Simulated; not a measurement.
# CuCl: stress in a strained cell

Aim: deform CuCl (equal xy, yz and zx engineering shear strains of -2 %) and compute stress, forces and field gradients with LAPW, PAW and all-electron datasets made for the crystal.

Computed with an electronic-structure code (DFT PBEsol, scalar-relativistic, unless a step's input says otherwise).

1 further run of the same task is left out (it didn't finish). Runs told in other sessions of the task aren't counted.

### Step 1. Starting point

Symmetry: P6_3mc, No. 186, hexagonal system. Conventional cell: a = 3.910 Å, b = 3.910 Å, c = 6.420 Å, α = 90.00°, β = 90.00°, γ = 120.00°. Cu (site symmetry 3m) has 4 Cl at 2.38 to 2.47 Å in its first shell of neighbours. Cl (site symmetry 3m) has 4 Cu at 2.38 to 2.47 Å in its first shell of neighbours.

As a file:

```
Cu Cl
1.0
     3.91000    0.00000    0.00000
    -1.95500    3.38616    0.00000
     0.00000    0.00000    6.42000
Cu Cl
2 2
Direct
  0.33333 0.66667 0.00000
  0.66667 0.33333 0.50000
  0.33333 0.66667 0.38500
  0.66667 0.33333 0.88500
```

Atoms are numbered in the order of the input: Cu1, Cu2, Cl3, Cl4.

### Step 2. The deformed structure

Space group P6_3mc before, P1 after.

### Step 3. All-electron LAPW

Contents of input.yaml:

```yaml
crystal:
  lattice:
    - [3.9100002906, -0.0391000029, -0.0391000029]
    - [-1.9888617411, 3.405709582, -0.0143115944]
    - [-0.0642, -0.0642, 6.42]
  atoms:
    - { symbol: Cu, position: [0.3333333333, 0.6666666667, 0.0] }
    - { symbol: Cu, position: [0.6666666667, 0.3333333333, 0.5] }
    - { symbol: Cl, position: [0.3333333333, 0.6666666667, 0.385] }
    - { symbol: Cl, position: [0.6666666667, 0.3333333333, 0.885] }
kpoints:
  mp_grid: { grid: [12, 12, 7] }
  band_path:
    path:
      - [0.0, 0.0, 0.0]
      - [0.0, 0.0, 0.5]
      - [-0.5, 0.5, 0.0]
      - [0.0, 0.0, 0.0]
      - [0.0, -0.5, 0.0]
      - [-0.5, 0.0, 0.5]
      - [0.0, 0.0, 0.0]
      - [-0.5, 0.0, 0.0]
      - [0.0, -0.5, 0.5]
    npoints: 5
scf:
  occupations: { method: fermi_dirac, width: 0.03 }
hamiltonian:
  xc: pbesol
  pseudopotentials: { kind: all_electron, lapw: { basis_error: 0.001 } }
output:
  forces: true
  stress: true
  eigenvalues: true
```

Run with:

```console
> dft run input.yaml --threads 1 --pin off --max-ram 6144MiB --backend cpu --events-out ev --progress --plain --runs-dir out
```

Log, cut to the lines that bear on the results:

```text
LAPW: plane waves up to 8.678 Å⁻¹, error target 1.0e-3 eV per atom; small_component_spin mean_spin; Cl in spheres of 1.045 Å, 15 of its electrons in bands, Dirac shells []; Cu in spheres of 1.293 Å, 19 of its electrons in bands, Dirac shells []
[...]
Pseudopotentials: kind: all_electron
Pseudopotential: Cu, LAPW, valence charge 19, Koelling and Harmon's equation, gaussian nucleus
Pseudopotential: Cl, LAPW, valence charge 15, Koelling and Harmon's equation, gaussian nucleus
Functional definition: PBEsol
[...]
Crystal: 4 atoms, lattice volume = 84.974 Å³
Basis set: ecut = 286.907487959228 eV, 955 PW (Γ), exchange–correlation at level 2
Bands: 41, of which v1, the nominal top of the filled ones, is band 34 counted from 1 (33 counted from 0)
Symmetry: 1 space group operations
Space group: P1 (ITA 1), of the structure as read, at distance tolerance 4.4e-5 Å
k-points: 506 of 1008 (time reversal used)
[...]
SCF iter   1: F=—  HF=-115076.158148 eV  |F-HF|=—  |Δ(HF+E_count)|=         —  Δρ=2.23e-2  dr2=6.25e-1  ethr=9.14e-4  ⟨swp⟩=2.0  Hψ=141334  notcnv=0
[...]
the basis was enlarged: its passes take 237.0 KiB over the memory plan, 1 of 1 planned eigensolver slots
[...]
SCF iter  11: F=-115075.728716 eV  HF=-115075.728716 eV  |F-HF|=5.89e-9  |Δ(HF+E_count)|=   1.27e-7  Δρ=2.60e-6  dr2=7.70e-9  ethr=2.05e-10  ⟨swp⟩=3.0  Hψ=63889  notcnv=0
[...]
NSCF: frozen V_eff on 41 k-points
SCF converged after 11 iterations
Free energy (F): -115075.728716 eV
[...]
E sigma→0 (E₀):  -115075.728712 eV
Entropy (-TS):   -0.000009 eV (-0.002 meV/atom)
Fermi energy:    6.879994 eV
[...]
--- Forces (eV/Å), atoms counted from 1 ---
  atom   1  Cu     0.03515075     0.01291999     0.02749406
  atom   2  Cu    -0.01154156     0.01011631     0.02509048
  atom   3  Cl     0.02940779    -0.00997890    -0.02279317
  atom   4  Cl    -0.05301560    -0.01305594    -0.02978781
[...]
--- Stress (GPa, compression-positive) ---
       -5.789926       0.451812       0.262191
        0.451812      -5.800054       0.261504
        0.262191       0.261504      -5.973659
  P = ⅓ Tr σ = -5.8545 GPa (-58.545 kbar)
--- Band table (eV; the first three rows and the last of 506) ---
[...]
```

Wall time 15 min (1 thread of Arm Neoverse V2, shared host); peak memory 2.5 GiB.

This run gives: pressure -5.85 GPa; gap 0.33 eV, direct at Γ; largest force 0.062 eV/Å.

### Step 4. PAW with frozen cores

Contents of input.yaml:

```yaml
crystal:
  lattice:
    - [3.9100002906, -0.0391000029, -0.0391000029]
    - [-1.9888617411, 3.405709582, -0.0143115944]
    - [-0.0642, -0.0642, 6.42]
  atoms:
    - { symbol: Cu, position: [0.3333333333, 0.6666666667, 0.0] }
    - { symbol: Cu, position: [0.6666666667, 0.3333333333, 0.5] }
    - { symbol: Cl, position: [0.3333333333, 0.6666666667, 0.385] }
    - { symbol: Cl, position: [0.6666666667, 0.3333333333, 0.885] }
kpoints:
  mp_grid: { grid: [12, 12, 7] }
scf:
  occupations: { method: fermi_dirac, width: 0.03 }
hamiltonian:
  xc: pbesol
  pseudopotentials: { kind: paw }
output:
  forces: true
  stress: true
  eigenvalues: true
  efg: { contact_densities: true }
```

Run with:

```console
> dft run input.yaml --threads 1 --pin off --max-ram 6144MiB --backend cpu --events-out ev --progress --plain --runs-dir out
```

Log, cut to the lines that bear on the results:

```text
[...]
Pseudopotentials: kind: paw
Pseudopotential: Cu, paw, valence charge 19, recommended cutoff 420 eV (normal)
Pseudopotential: Cl, paw, valence charge 7, recommended cutoff 420 eV (normal)
[... 1 set-up line as earlier in the session ...]
[...]
Crystal: 4 atoms, lattice volume = 84.974 Å³
Basis set: ecut = 420 eV, 1691 PW (Γ), exchange–correlation on 54×54×90 points (8 copies of the dense FFT grid, shifted against one another)
Bands: 32, of which v1, the nominal top of the filled ones, is band 26 counted from 1 (25 counted from 0)
[... 2 set-up lines as earlier in the session ...]
k-points: 506 of 1008 (time reversal used)
[...]
SCF iter   1: F=—  HF=-15300.397352 eV  |F-HF|=—  |Δ(HF+E_count)|=         —  Δρ=9.59e-3  dr2=5.34e-2  ethr=1.77e-3  ⟨swp⟩=6.4  Hψ=69363  notcnv=0  defer=19
[...]
--- Stress (GPa, compression-positive) ---
       -5.811340       0.454806       0.263832
        0.454806      -5.821627       0.263158
        0.263832       0.263158      -6.001745
  P = ⅓ Tr σ = -5.8782 GPa (-58.782 kbar)
--- PAW observables at the nuclei: V_zz in 10²¹ V/m², potentials from the cell's mean, atoms counted from 1 ---
  atom   1  Cu V_zz =    +0.935861   η = 0.7505   by run symmetry: allowed
            electrostatic potential = -3753.071030 V   contact ρ = 147228.107802 e/Å³
  atom   2  Cu V_zz =    +0.947708   η = 0.3303   by run symmetry: allowed
            electrostatic potential = -3753.069317 V   contact ρ = 147228.064057 e/Å³
  atom   3  Cl V_zz =    -1.262395   η = 0.3988   by run symmetry: allowed
            electrostatic potential = -1773.501611 V   contact ρ = 24017.819466 e/Å³
  atom   4  Cl V_zz =    -1.092052   η = 0.2380   by run symmetry: allowed
            electrostatic potential = -1773.501085 V   contact ρ = 24017.813719 e/Å³
--- Band table (eV; the first three rows and the last of 506) ---
[...]
```

Wall time 2 min (1 thread of Arm Neoverse V2, shared host); peak memory 1.1 GiB.

Result: pressure -5.88 GPa; gap on the k mesh 0.33 eV; largest force 0.063 eV/Å; Vzz Cu1 0.94 (η = 0.75), Cu2 0.95 (η = 0.33), Cl3 -1.26 (η = 0.40), Cl4 -1.09 (η = 0.24) (10²¹ V/m²).

### Step 5. Datasets made for this crystal

input.yaml: that of step 4 with these lines changed.

```diff
@@ -16,3 +16,3 @@
   xc: pbesol
-  pseudopotentials: { kind: paw }
+  pseudopotentials: { kind: all_electron, datasets: crystal }
 output:
```

Run with:

```console
> dft run input.yaml --threads 1 --pin off --max-ram 6144MiB --backend cpu --events-out ev --progress --plain --runs-dir out
```

Log:

```text
hamiltonian.pseudopotentials.datasets: crystal makes datasets for this crystal and solves the spheres of its atoms anew in each pass: cutoff 300.0 eV, the density's 1200.0 eV; for an error of 0.50 meV an atom under PBE, 2.0 meV for the cell; an energy difference from a run of another recipe may be off by several times the error for the cell, under r2SCAN by more, where some 0.1 meV an atom stays at smaller errors; Cl in spheres of 1.085 Å, 7 of its electrons in bands; Cu in spheres of 1.249 Å, 11 of its electrons in bands, 8 on its site; only band paths and densities of states list, in semicore columns, the levels of the semicore shells that are solved separately: 3s of Cu, 3p of Cu
Engine: dft
[... 1 set-up line as earlier in the session ...]
Pseudopotential: Cu, paw, valence charge 19, recommended cutoff 300 eV (normal), Koelling and Harmon's equation, gaussian nucleus
Pseudopotential: Cl, paw, valence charge 7, recommended cutoff 300 eV (normal), Koelling and Harmon's equation, gaussian nucleus
[... 1 set-up line as earlier in the session ...]
  exchange = pbesol_x
  correlation = pbesol_c
Crystal: 4 atoms, lattice volume = 84.974 Å³
Basis set: ecut = 300 eV, 1021 PW (Γ), exchange–correlation on 48×48×80 points (8 copies of the dense FFT grid, shifted against one another)
Bands: 22, of which v1, the nominal top of the filled ones, is band 18 counted from 1 (17 counted from 0)
[... 2 set-up lines as earlier in the session ...]
k-points: 506 of 1008 (time reversal used)
Non-local potential: Cu, projectors of the file, l = 0: 1, l = 1: 1, l = 2: 2
Non-local potential: Cl, projectors of the file, l = 0: 1, l = 1: 1, l = 2: 2
PAW form: soft (Blöchl's): semilocal exchange-correlation on the pseudo side does not see the compensation charge
PAW one-centre angular grid: Cu, 590 points (default); XC on its mesh's 1893 points in the sphere
PAW one-centre angular grid: Cl, 110 points (default); XC on its mesh's 1901 points in the sphere
Initial density: superposition of atomic densities (neutral atoms: chi_scale 0, normalization atom)
Initial wavefunctions: pseudopotential atomic-orbital guess
Functional: x = pbesol(κ = 0.804, μ = 0.12345679012345678), c = pbesol(β = 0.046)
iter 1 solved again at ethr=4.85e-3 eV; its pass at ethr=1.00e-1 eV (dr2=1.75e0 eV) is discarded
SCF iter   1: F=—  HF=-115076.080536 eV  |F-HF|=—  |Δ(HF+E_count)|=         —  Δρ=3.99e-2  dr2=1.65e0  ethr=4.85e-3  ⟨swp⟩=3.5  Hψ=58987  notcnv=0
preconditioner: auto → Resta (q_TF=auto, 2.364 Å⁻¹)  ε∞=10.1  [insulator: Δε(μ)=0.080 eV  Ē_g=8.021 eV  σ=0.030 eV  W_gap=0.52  n_scr=22 (ndim 8)  ℏωp=24.2 eV  f_vac=0.039  D(μ)=0.25/eV (n_scr^D=0)  ε∞_Penn≈10.1]
SCF iter   2: F=—  HF=-115075.967887 eV  |F-HF|=—  |Δ(HF+E_count)|=   1.13e-1  Δρ=2.02e-2  dr2=2.31e-1  ethr=4.58e-3  ⟨swp⟩=3.8  Hψ=29876  notcnv=0  defer=1
SCF iter   3: F=—  HF=-115075.754892 eV  |F-HF|=—  |Δ(HF+E_count)|=   2.13e-1  Δρ=1.26e-2  dr2=1.54e-1  ethr=6.41e-4  ⟨swp⟩=4.0  Hψ=31117  notcnv=0  defer=5
iter 4 solved again at ethr=3.45e-5 eV; its pass at ethr=4.27e-4 eV (dr2=1.24e-2 eV) is discarded
SCF iter   4: F=—  HF=-115075.727231 eV  |F-HF|=—  |Δ(HF+E_count)|=   2.77e-2  Δρ=3.79e-3  dr2=1.20e-2  ethr=3.45e-5  ⟨swp⟩=3.0  Hψ=49971  notcnv=0  defer=75
SCF iter   5: F=—  HF=-115075.728358 eV  |F-HF|=—  |Δ(HF+E_count)|=   1.13e-3  Δρ=2.51e-3  dr2=4.31e-3  ethr=3.32e-5  ⟨swp⟩=3.1  Hψ=23787  notcnv=0  defer=10
SCF iter   6: F=—  HF=-115075.729882 eV  |F-HF|=—  |Δ(HF+E_count)|=   1.52e-3  Δρ=9.93e-4  dr2=9.31e-4  ethr=1.20e-5  ⟨swp⟩=2.1  Hψ=22032  notcnv=0  defer=7
SCF iter   7: F=—  HF=-115075.729994 eV  |F-HF|=—  |Δ(HF+E_count)|=   1.12e-4  Δρ=2.25e-4  dr2=7.71e-5  ethr=2.59e-6  ⟨swp⟩=3.0  Hψ=26202  notcnv=0  defer=4
SCF iter   8: F=—  HF=-115075.730065 eV  |F-HF|=—  |Δ(HF+E_count)|=   7.15e-5  Δρ=2.90e-4  dr2=6.86e-5  ethr=2.14e-7  ⟨swp⟩=4.0  Hψ=28728  notcnv=0  defer=2
SCF iter   9: F=—  HF=-115075.730054 eV  |F-HF|=—  |Δ(HF+E_count)|=   1.07e-5  Δρ=1.66e-4  dr2=2.28e-5  ethr=1.91e-7  ⟨swp⟩=3.9  Hψ=26487  notcnv=0  defer=1
SCF iter  10: F=—  HF=-115075.730066 eV  |F-HF|=—  |Δ(HF+E_count)|=   1.20e-5  Δρ=6.49e-5  dr2=3.60e-6  ethr=6.34e-8  ⟨swp⟩=3.0  Hψ=23887  notcnv=0
SCF iter  11: F=—  HF=-115075.730068 eV  |F-HF|=—  |Δ(HF+E_count)|=   1.88e-6  Δρ=7.82e-6  dr2=1.02e-7  ethr=1.00e-8  ⟨swp⟩=3.1  Hψ=27235  notcnv=0
SCF iter  12: F=-115075.730069 eV  HF=-115075.730069 eV  |F-HF|=6.26e-10  |Δ(HF+E_count)|=   2.01e-7  Δρ=3.64e-6  dr2=1.45e-8  ethr=2.84e-10  ⟨swp⟩=3.0  Hψ=28321  notcnv=0
SCF 1 converged in 12 iterations: F = -115075.730073 eV  dr2 = 1.45e-8
  Residual-converged pass: ⟨swp⟩=4.0  Hψ=32665  notcnv=0  max |occ|·‖R‖ = 6.3e-6 eV (tolerance 6.7e-6 eV)  dr2=1.56e-8  dr2_onsite=1.04e-8  max |Δocc| = 7.1e-11
SCF converged after 12 iterations
Free energy (F): -115075.730073 eV
Harris-Foulkes:  -115075.730073 eV  (|F-HF|=6.26e-10)
Internal energy: -115075.730064 eV  (E = F + TS)
E sigma→0 (E₀):  -115075.730069 eV
Entropy (-TS):   -0.000009 eV (-0.002 meV/atom)
Past the cutoff: the bands carry plane waves up to 1.75 times it, of which those up to 1.5 times it add -0.000241 eV an atom, each by itself; the spheres take 0.000280 eV an atom off the energy for waves past 1.75 times it
By the cutoff:   a pressure is off by up to 0.007 GPa (1.2 times the spheres' own share and the shells' term, over an atom's volume, and 0.004 GPa: a bound that held against runs at twice the plane waves)
Past the cutoffs: a stress includes 0.0011 GPa for waves and charges beyond them, in addition to the slope of what the spheres take
In the spheres:  the bands' charges fall short by 2.9e-6 e at most (sound up to 1e-3), those of shells solved beside the bands by 4.0e-8 e (sound up to 5e-4)
Fermi energy:    6.879884 eV
--- Per-component energies (eV) ---
  The terms above E_closure are by the made datasets' own strengths, without shells solved beside the bands.
--- Forces (eV/Å), atoms counted from 1 ---
  atom   1  Cu     0.03516046     0.01292040     0.02750645
  atom   2  Cu    -0.01154721     0.01011119     0.02506888
  atom   3  Cl     0.02941015    -0.00997418    -0.02276714
  atom   4  Cl    -0.05301768    -0.01305438    -0.02979195
  max |Σ_I F_I| component: 1.62e-5 eV/Å
--- Stress (GPa, compression-positive) ---
       -5.791900       0.451736       0.262170
        0.451736      -5.802022       0.261464
        0.262170       0.261464      -5.975614
  P = ⅓ Tr σ = -5.8565 GPa (-58.565 kbar)
  It holds what live shells' own plane waves past their cutoff add
--- PAW observables at the nuclei: V_zz in 10²¹ V/m², potentials from the cell's mean, atoms counted from 1 ---
  atom   1  Cu V_zz =    +0.927236   η = 0.7538   by run symmetry: allowed
            electrostatic potential = -3751.594726 V   contact ρ = 147298.422010 e/Å³
  atom   2  Cu V_zz =    +0.938427   η = 0.3322   by run symmetry: allowed
            electrostatic potential = -3751.596488 V   contact ρ = 147298.377100 e/Å³
  atom   3  Cl V_zz =    -1.252258   η = 0.3953   by run symmetry: allowed
            electrostatic potential = -1772.155600 V   contact ρ = 24042.438641 e/Å³
  atom   4  Cl V_zz =    -1.085622   η = 0.2377   by run symmetry: allowed
            electrostatic potential = -1772.154629 V   contact ρ = 24042.432478 e/Å³
--- Band table (eV; the first three rows and the last of 506) ---
  k-point 0: bands = ["-9.9977", "-9.6244", "0.4829", "1.8952", "1.9088", "1.9702", "1.9784", "2.1611", "5.2416", "5.2549", "5.4242", "5.4266", "5.4949", "6.2339", "6.2633", "6.4483", "6.6588", "6.6859", "7.0172", "9.1136"]
  k-point 1: bands = ["-9.9803", "-9.6441", "0.5475", "1.8962", "1.9091", "1.9679", "1.9738", "2.0495", "5.2529", "5.2655", "5.4184", "5.4215", "5.5371", "6.2514", "6.2811", "6.3321", "6.6354", "6.6655", "7.2735", "9.1003"]
  k-point 2: bands = ["-9.9309", "-9.6984", "0.7346", "1.7485", "1.9014", "1.9113", "1.9627", "1.9747", "5.2834", "5.2942", "5.3999", "5.4043", "5.6531", "6.1585", "6.3040", "6.3347", "6.5707", "6.6022", "7.7988", "9.0281"]
  k-point 505: bands = ["-9.5747", "-9.5450", "0.3731", "0.4433", "1.8704", "1.9121", "1.9305", "2.0188", "5.3302", "5.3576", "5.3995", "5.4092", "5.4153", "5.4309", "5.7919", "5.8857", "5.9219", "5.9908", "9.7191", "10.0441"]
```

It took 6.2 min on 1 thread of Arm Neoverse V2, shared host; peak memory 3.6 GiB.

This run gives: pressure -5.86 GPa; gap on the k mesh 0.33 eV; largest force 0.062 eV/Å; Vzz Cu1 0.93 (η = 0.75), Cu2 0.94 (η = 0.33), Cl3 -1.25 (η = 0.40), Cl4 -1.09 (η = 0.24) (10²¹ V/m²).

### Step 6. Side by side

Stress (GPa, compression positive):

| method | xx | yy | zz | yz | xz | xy |
| --- | --- | --- | --- | --- | --- | --- |
| LAPW | -5.79 | -5.80 | -5.97 | 0.26 | 0.26 | 0.45 |
| PAW | -5.81 | -5.82 | -6.00 | 0.26 | 0.26 | 0.45 |
| crystal datasets | -5.79 | -5.80 | -5.98 | 0.26 | 0.26 | 0.45 |

Forces (eV/Å):

| atom | LAPW x | LAPW y | LAPW z | PAW x | PAW y | PAW z | crystal datasets x | crystal datasets y | crystal datasets z |
| --- | --- | --- | --- | --- | --- | --- | --- | --- | --- |
| Cu1 | 0.035 | 0.013 | 0.027 | 0.036 | 0.013 | 0.028 | 0.035 | 0.013 | 0.028 |
| Cu2 | -0.012 | 0.010 | 0.025 | -0.012 | 0.010 | 0.025 | -0.012 | 0.010 | 0.025 |
| Cl3 | 0.029 | -0.010 | -0.023 | 0.030 | -0.010 | -0.023 | 0.029 | -0.010 | -0.023 |
| Cl4 | -0.053 | -0.013 | -0.030 | -0.054 | -0.013 | -0.030 | -0.053 | -0.013 | -0.030 |

| method | pressure (GPa) | gap on the k mesh (eV) | largest force (eV/Å) | Vzz Cu1 (10²¹ V/m²) | Vzz Cu2 (10²¹ V/m²) | Vzz Cl3 (10²¹ V/m²) | SCF cycles, by the record's count |
| --- | --- | --- | --- | --- | --- | --- | --- |
| LAPW | -5.85 | 0.33 | 0.062 | – | – | – | 11 |
| PAW | -5.88 | 0.33 | 0.063 | 0.94 | 0.95 | -1.26 | 9 |
| crystal datasets | -5.86 | 0.33 | 0.062 | 0.93 | 0.94 | -1.25 | 12 |

### Step 7. What came out

```
                                 quantity                                              value
                                 pressure  LAPW -5.85, PAW -5.88, crystal datasets -5.86 GPa
largest shear or deviatoric stress (LAPW)                                           0.45 GPa
```

The largest part of the stress beyond the pressure is 0.45 GPa in size, in the xy component; the atoms are carried along and not relaxed. No run of the undeformed cell stands beside it, so pressure and stress hold what the given cell had before the change, as far as its symmetry allows. PAW: stress within 0.03 GPa of LAPW, forces within 1 meV/Å. Crystal datasets: stress within 0.01 GPa of LAPW, forces within 1 meV/Å.
